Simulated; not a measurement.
**Co: the effect of functional**

Co:

```
Co
1.0
     2.50453    0.00000    0.00000
    -1.25226    2.16899    0.00000
     0.00000    0.00000    4.07406
Co
2
Cartesian
  1.2523 0.7230 3.0555
  0.0000 1.4460 1.0185
```

The cell isn't the ideal one: volume scaled by 1.04.

Alike in all runs:

| Property | Result |
| --- | --- |
| Program | unnamed code |
| Task | single point |
| Potentials or basis | all-electron LAPW, scalar-relativistic |
| Cutoff | 306 eV (chosen from the basis error) |
| Basis error allowed | 0.001 eV/atom |
| k mesh | 12 × 12 × 7 |
| Occupations | fermi-dirac, width 0.05 eV |
| Spin | collinear spin, ferromagnetic start |
| Starting moments | [2.0, 2.0] μB |

| functional | pressure (GPa) | moment (μB) |
| --- | --- | --- |
| LDA | -21.5 | 3.19 |
| PBEsol | ? | ? |
| r2SCAN | -8.3 | 3.59 |

**Question.** What does the run with functional PBEsol give?

**Answer.** Pressure -13.3 GPa; moment 3.28 μB.

Wall-clock times with 2 atoms in the input: LDA single point, 18 s; PBEsol single point, 19 s; r2SCAN single point, 78 s. They ran on 2 threads of Arm Neoverse V1. This isn't a like-for-like benchmark. The hosts were shared, and the program was a development build.
